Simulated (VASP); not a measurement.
# MoSe2 (P6_3/mmc) in VASP: settings compared, part 2 of 3

VASP 6.6.1. Earlier steps stand in the parts before.

## 3. Relaxation of cell and atoms, PBE+D4

File INCAR:

```
  ALGO = Normal
  EDIFF = 1E-7
  EDIFFG = -0.005
  ENCUT = 600
  GGA = PE
  IBRION = 2
  ISIF = 3
  ISMEAR = -1
  IVDW = 13
  LASPH = True
  LCHARG = False
  LREAL = False
  LWAVE = False
  NELM = 100
  NSW = 40
  PREC = Accurate
  SIGMA = 0.05
```

File KPOINTS:

```
k-points
0
Gamma
  9 9 2
```

File POSCAR:

```
MoSe2
1.0
    3.2880000000      0.0000000000      0.0000000000
   -1.6440000000      2.8474915276      0.0000000000
    0.0000000000      0.0000000000     12.9000000000
Mo Se
2 4
Direct
    0.6666666667      0.3333333333      0.7500000000
    0.3333333333      0.6666666667      0.2500000000
    0.6666666667      0.3333333333      0.3750000000
    0.3333333333      0.6666666667      0.8750000000
    0.6666666667      0.3333333333      0.1250000000
    0.3333333333      0.6666666667      0.6250000000
```

Potentials or basis: VASP PAW PBE potentials, release 64 (Mo_sv, Se).

Command:

```bash
cat potpaw_PBE.64/Mo_sv/POTCAR potpaw_PBE.64/Se/POTCAR > POTCAR
mpirun -np 1 vasp_std > vasp.out
```

OUTCAR:

```text
EDIFF = 1E-7
   EDIFFG = -0.005
   ENCUT = 600
   GGA = PE
   IBRION = 2
   ISIF = 3
   ISMEAR = -1
   IVDW = 13
   LASPH = True
   LREAL = False
   NELM = 100
   NSW = 40
   PREC = Accurate

 ion  position               nearest neighbor table
   1  0.667  0.333  0.750-   4 2.49   6 2.49   4 2.49   6 2.49   4 2.49   6 2.49
   2  0.333  0.667  0.250-   3 2.49   5 2.49   3 2.49   5 2.49   3 2.49   5 2.49
   3  0.667  0.333  0.375-   2 2.49   2 2.49   2 2.49
   4  0.333  0.667  0.875-   1 2.49   1 2.49   1 2.49
   5  0.667  0.333  0.125-   2 2.49   2 2.49   2 2.49
   6  0.333  0.667  0.625-   1 2.49   1 2.49   1 2.49

  LATTYP: Found a hexagonal cell.
 ALAT       =     3.2880000000
 C/A-ratio  =     3.9233576642

  Lattice vectors:

 A1 = (   3.2880000000,   0.0000000000,   0.0000000000)
 A2 = (  -1.6440000000,   2.8474915276,   0.0000000000)
 A3 = (   0.0000000000,   0.0000000000,  12.9000000000)

Analysis of symmetry for initial positions (statically):
=====================================================================
 Subroutine PRICEL returns:
 Original cell was already a primitive cell.

 Routine SETGRP: Setting up the symmetry group for a
 hexagonal supercell.

 Subroutine GETGRP returns: Found 24 space group operations
 (whereof 12 operations were pure point group operations)
 out of a pool of 24 trial point group operations.

The static configuration has the point symmetry D_3d.
 The point group associated with its full space group is D_6h.

Analysis of symmetry for dynamics (positions and initial velocities):
=====================================================================
 Subroutine PRICEL returns:
 Original cell was already a primitive cell.

 Routine SETGRP: Setting up the symmetry group for a
 hexagonal supercell.

 Subroutine GETGRP returns: Found 24 space group operations
 (whereof 12 operations were pure point group operations)
 out of a pool of 24 trial point group operations.

The dynamic configuration has the point symmetry D_3d.
 The point group associated with its full space group is D_6h.

 Subroutine INISYM returns: Found 24 space group operations
 (whereof 12 operations are pure point group operations),
 and found     1 'primitive' translations

----------------------------------------------------------------------------------------

                                     Primitive cell

  volume of cell :     120.7769

  direct lattice vectors                    reciprocal lattice vectors
     3.288000000  0.000000000  0.000000000     0.304136253  0.175593148  0.000000000
    -1.644000000  2.847491528  0.000000000     0.000000000  0.351186295  0.000000000
     0.000000000  0.000000000 12.900000000     0.000000000  0.000000000  0.077519380

  length of vectors
     3.288000000  3.288000000 12.900000000     0.351186295  0.351186295  0.077519380

  position of ions in fractional coordinates (direct lattice)
     0.666666667  0.333333333  0.750000000
     0.333333333  0.666666667  0.250000000
     0.666666667  0.333333333  0.375000000
     0.333333333  0.666666667  0.875000000
     0.666666667  0.333333333  0.125000000
     0.333333333  0.666666667  0.625000000

  ion indices of the primitive-cell ions
   primitive index   ion index
                 1           1
                 2           2
                 3           3
                 4           4
                 5           5
                 6           6

----------------------------------------------------------------------------------------

 KPOINTS: k-points

Automatic generation of k-mesh.
 Grid dimensions read from file:
 generate k-points for:    9    9    2

 Generating k-lattice:

  Cartesian coordinates                     Fractional coordinates (reciprocal lattice)
     0.033792917  0.019510350  0.000000000     0.111111111  0.000000000  0.000000000
     0.000000000  0.039020699  0.000000000     0.000000000  0.111111111  0.000000000
     0.000000000  0.000000000  0.038759690     0.000000000  0.000000000  0.500000000

  Length of vectors
     0.039020699  0.039020699  0.038759690

  Shift w.r.t. Gamma in fractional coordinates (k-lattice)
     0.000000000  0.000000000  0.000000000

 Subroutine IBZKPT returns following result:
 ===========================================

 Found     24 irreducible k-points:

 Following reciprocal coordinates:
            Coordinates               Weight
  0.000000  0.000000  0.000000      1.000000
  0.111111  0.000000  0.000000      6.000000
  0.222222 -0.000000  0.000000      6.000000
  0.333333  0.000000  0.000000      6.000000
  0.444444 -0.000000  0.000000      6.000000
  0.111111  0.111111  0.000000      6.000000
[... 16 lines left out ...]
  0.333333  0.222222  0.500000     12.000000
  0.333333  0.333333  0.500000      2.000000
   k-points           NKPTS =     24   k-points in BZ     NKDIM =     24   number of bands    NBANDS=     31
   number of dos      NEDOS =    301   number of ions     NIONS =      6
   total plane-waves  NPLWV =  84672
   dimension x,y,z NGX =    28 NGY =   28 NGZ =  108
   dimension x,y,z NGXF=    56 NGYF=   56 NGZF=  216
   ions per type =               2   4
   NGX,Y,Z   is equivalent  to a cutoff of  14.16, 14.16, 13.92 a.u.
   NGXF,Y,Z  is equivalent  to a cutoff of  28.31, 28.31, 27.84 a.u.
 SYSTEM =  unknown system
   PREC   = accura    normal or accurate (medium, high low for compatibility)
   ISTART =      0    job   : 0-new  1-cont  2-samecut
   ICHARG =      2    charge: 1-file 2-atom 10-const
   ISPIN  =      1    spin polarized calculation?
   LNONCOLLINEAR =      F non collinear calculations
   LSORBIT =      F    spin-orbit coupling
   LASPH  =      T    aspherical Exc in radial PAW
   ENCUT  =  600.0 eV  44.10 Ry    6.64 a.u.   6.57  6.57 25.76*2*pi/ulx,y,z
   NELM   =    100;   NELMIN=  2; NELMDL= -5     # of ELM steps
   EDIFF  = 0.1E-06   stopping-criterion for ELM
   LREAL  =      F    real-space projection
   EDIFFG = -.5E-02   stopping-criterion for IOM
   NSW    =     40    number of steps for IOM
   IBRION =      2    ionic relax: 0-MD 1-quasi-New 2-CG
   NFREE  =      1    steps in history (QN), initial steepest desc. (CG)
   ISIF   =      3    stress and relaxation
   ISYM   =      2    0-nonsym 1-usesym 2-fastsym
   POTIM  = 0.5000    time-step for ionic-motion
   TEBEG  =    0.0;   TEEND  =   0.0 temperature during run
   PSTRESS=    0.0 pullay stress
   NELECT =      52.0000    total number of electrons
   NUPDOWN=      -1.0000    fix difference up-down
   EMIN   =  10.00;   EMAX   =-10.00  energy-range for DOS
   EFERMI =   0.00;   METHOD = LEGACY
   ISMEAR =    -1;   SIGMA  =   0.05  broadening in eV -4-tet -1-fermi 0-gaus
   EFERMI_NEDOS =   21; number of points for ismear=-14 and -15
   IALGO  =     38    algorithm
   IMIX   =      4    mixing-type and parameters
     AMIX     =   0.40;   BMIX     =  1.00
     AMIX_MAG =   1.60;   BMIX_MAG =  1.00
  volume/ion in A,a.u.               =      20.13       135.84
  Fermi-wavevector in a.u.,A,eV,Ry     =   1.236179  2.336039 20.791580  1.528138
  Thomas-Fermi vector in A             =   2.370798
   LORBIT       =      0    0 simple, 1 ext, 2 COOP (PROOUT), +10 PAW based schemes
   GGA     = PE    functional components
   LHFCALC =     F    Hartree Fock is set to
   AEXX    =    0.0000 exact exchange contribution
   IVDW    =    13    specifies the selected vdW correction
   LEPSILON=     F    determine dielectric tensor
   LRPA    =     F    only Hartree local field effects (RPA)
 conjugate gradient relaxation of ions
 non-spin polarized calculation
  energy-cutoff  :      600.00
  volume of cell :      120.78
 maximum number of plane-waves:      4085
 NGX is ok and might be reduce to    28
   NGX = 13   NGY = 13   NGZ = 51

--------------------------------------- Ionic step        1  -------------------------------------------

 number of electron      52.0000000 magnetization

 Free energy of the ion-electron system (eV)
  ---------------------------------------------------
  ext. energy  EPLUGINS =         0.00000000
  ---------------------------------------------------
  free energy    TOTEN  =       -39.72286988 eV

  energy without entropy =      -39.72286326  energy(sigma->0) =      -39.72286657

------------------------ aborting loop because EDIFF is reached ----------------------------------------

  DFT-D4 for vdW energy calculation

  Edisp (eV):   -2.82395
[... 117 lines left out ...]
  FREE ENERGIE OF THE ION-ELECTRON SYSTEM (eV)
  ---------------------------------------------------
  free  energy   TOTEN  =       -42.6569261148 eV

  energy  without entropy=      -42.6569233337  energy(sigma->0) =      -42.65692472

[... ionic steps 4 to 16 ...]

--------------------------------------- Ionic step       17  -------------------------------------------

 number of electron      52.0000002 magnetization

------------------------ aborting loop because EDIFF is reached ----------------------------------------
[... 83 lines left out ...]
--------------------------------------- Ionic step       19  -------------------------------------------

 number of electron      52.0000001 magnetization

 Free energy of the ion-electron system (eV)
  ---------------------------------------------------
  ext. energy  EPLUGINS =         0.00000000
  ---------------------------------------------------
  free energy    TOTEN  =       -39.83752476 eV

  energy without entropy =      -39.83751723  energy(sigma->0) =      -39.83752100

 E-fermi :   6.9628     XC(G=0): -10.7716

 val. band max:        6.5876171407   @ k =   0.0000   0.0000   0.0000
 cond. band min:       7.4677338363   @ k =   0.2222   0.1111   0.0000
 fundamental gap:      0.8801166956
 Fermi energy:         6.9628445002

 k-point     1 :       0.0000    0.0000    0.0000
  band No.  band energies     occupation
      1     -54.5955      2.00000
      2     -54.5955      2.00000
      3     -28.7639      2.00000
      4     -28.7638      2.00000
      5     -28.5691      2.00000
      6     -28.5691      2.00000
[... 842 lines left out ...]
  FREE ENERGIE OF THE ION-ELECTRON SYSTEM (eV)
  ---------------------------------------------------
  free  energy   TOTEN  =       -42.6862492388 eV

  energy  without entropy=      -42.6862417025  energy(sigma->0) =      -42.68624547

 reached required accuracy - stopping structural energy minimisation
```

Wall time 16 min (1 thread of AMD EPYC 9R45 (Zen 5), shared host); peak memory 0.31 GiB.

Results:

```
Free energy                            : -42.6862 eV
Relaxed volume                         : 19.93 Å³/atom
Relaxed cell                           : a = 3.282 Å, b = 3.282 Å, c = 12.820 Å, α = 90.00°, β = 90.00°, γ = 120.00°
Space group after relaxing (to 0.05 Å) : P6_3/mmc (No. 194)
Energy gained by relaxing              : 23.2 meV/atom
Ionic steps                            : 19
Pressure after relaxing                : 0.0 GPa
Band gap on the k mesh                 : 0.88 eV, indirect (least direct gap 1.45 eV)
Dispersion energy per atom             : -0.475 eV
```

The path:
| step | energy change (eV) | largest force (eV/Å) | pressure (GPa) | volume (Å³) |
| --- | --- | --- | --- | --- |
| 1 | 0.0000 | 1.1320 | 4.83 | 120.78 |
| 2 | 0.2140 | 1.3505 | -9.53 | 131.64 |
| 3 | -0.1101 | 0.0392 | -1.59 | 124.80 |
| 4 | -0.1120 | 0.1498 | -0.94 | 124.35 |
| 5 | -0.1120 | 0.1673 | -0.84 | 124.27 |
| 6 | -0.1242 | 0.1050 | -0.17 | 122.83 |
| 7 | -0.1247 | 0.0921 | -0.02 | 122.52 |
| 8 | -0.1272 | 0.0598 | -0.17 | 122.33 |
| 9 | -0.1325 | 0.0362 | -0.62 | 121.74 |
| 10 | -0.1323 | 0.2258 | -1.45 | 120.55 |
| 11 | -0.1343 | 0.1097 | -0.95 | 121.26 |
| 12 | -0.1350 | 0.1022 | -0.88 | 121.11 |
| 13 | -0.1370 | 0.0796 | -0.66 | 120.67 |
| 14 | -0.1392 | 0.0341 | -0.20 | 119.80 |
| 15 | -0.1394 | 0.0166 | -0.02 | 119.45 |
| 16 | -0.1394 | 0.0184 | -0.04 | 119.49 |
| 17 | -0.1394 | 0.0150 | -0.03 | 119.51 |
| 18 | -0.1394 | 0.0051 | -0.01 | 119.56 |
| 19 | -0.1394 | 0.0012 | 0.00 | 119.59 |

Final structure:
```
Mo Se
1.0
     3.28197    0.00000    0.00000
    -1.64099    2.84227    0.00000
     0.00000    0.00000   12.81974
Mo Se
2 4
Direct
  0.66667 0.33333 0.75000
  0.33333 0.66667 0.25000
  0.66667 0.33333 0.38068
  0.33333 0.66667 0.88068
  0.66667 0.33333 0.11932
  0.33333 0.66667 0.61932
```

Caveat: an odd mesh through Γ misses points on the zone boundary, where band edges often lie.

## 4. Relaxation of cell and atoms, PBE+rVV10

File INCAR:

```
PREC = Accurate
ENCUT = 600
EDIFF = 1E-7
ISMEAR = -1
SIGMA = 0.05
LREAL = F
LASPH = T
NELM = 100
ALGO = Normal
ISIF = 3
LWAVE = F
LCHARG = F
GGA = PE
LUSE_VDW = T
IVDW_NL = 2
BPARAM = 10.0
CPARAM = 0.0093
IBRION = 2
NSW = 60
EDIFFG = -0.01
```

File KPOINTS:

```
Automatic mesh
0
Gamma
  9 9 2
```

POSCAR is that of step 3.

Command:

```bash
cat potpaw_PBE.64/Mo_sv/POTCAR potpaw_PBE.64/Se/POTCAR > POTCAR
mpirun -np 1 vasp_std > vasp.out
```

Run time: 15 min. Hardware: 1 thread of AMD EPYC 9R45 (Zen 5), shared host; peak memory 0.62 GiB.

It converged, with:

```
Free energy                            : -38.6225 eV
Relaxed volume                         : 20.84 Å³/atom
Relaxed cell                           : a = 3.305 Å, b = 3.305 Å, c = 13.213 Å, α = 90.00°, β = 90.00°, γ = 120.00°
Space group after relaxing (to 0.05 Å) : P6_3/mmc (No. 194)
Energy gained by relaxing              : 29.1 meV/atom
Ionic steps                            : 9
Pressure after relaxing                : 0.0 GPa
Band gap on the k mesh                 : 0.99 eV, indirect (least direct gap 1.42 eV)
```

Forces in eV/Å, atoms in the order of the input:
```
Mo   0.000  0.000  0.000
Mo   0.000  0.000  0.000
Se   0.000  0.000  0.002
Se   0.000  0.000  0.002
Se   0.000  0.000 -0.002
Se   0.000  0.000 -0.002
```

The path:
| step | energy change (eV) | largest force (eV/Å) | pressure (GPa) | volume (Å³) |
| --- | --- | --- | --- | --- |
| 1 | 0.0000 | 1.2240 | 7.04 | 120.78 |
| 2 | 0.4356 | 1.7277 | -11.08 | 136.86 |
| 3 | -0.1703 | 0.0049 | -0.68 | 125.99 |
| 4 | -0.1707 | 0.0510 | -0.39 | 125.76 |
| 5 | -0.1706 | 0.0714 | -0.26 | 125.66 |
| 6 | -0.1743 | 0.0246 | 0.05 | 125.04 |
| 7 | -0.1743 | 0.0172 | 0.10 | 124.94 |
| 8 | -0.1743 | 0.0232 | -0.16 | 125.14 |
| 9 | -0.1744 | 0.0021 | 0.00 | 125.02 |

Final structure:
```
CELL_PARAMETERS angstrom
3.30532 0.00000 0.00000
-1.65266 2.86249 0.00000
0.00000 0.00000 13.21321
ATOMIC_POSITIONS crystal
Mo 0.66667 0.33333 0.75000
Mo 0.33333 0.66667 0.25000
Se 0.66667 0.33333 0.37687
Se 0.33333 0.66667 0.87687
Se 0.66667 0.33333 0.12313
Se 0.33333 0.66667 0.62313
```

Levels at points of the mesh, in eV from the valence-band top:
| k point | band 23 | band 24 | band 25 | band 26 | band 27 | band 28 | band 29 | band 30 |
| --- | --- | --- | --- | --- | --- | --- | --- | --- |
| (0.00, 0.00, 0.00) | -1.40 | -1.00 | -0.88 | 0.00 | 2.53 | 2.53 | 2.58 | 2.58 |
| (0.00, 0.00, 0.50) | -1.42 | -1.42 | -0.19 | -0.19 | 2.55 | 2.55 | 2.55 | 2.55 |

Caveat: an odd mesh through Γ misses points on the zone boundary, where band edges often lie.

(Continued in part 3 of 3.)
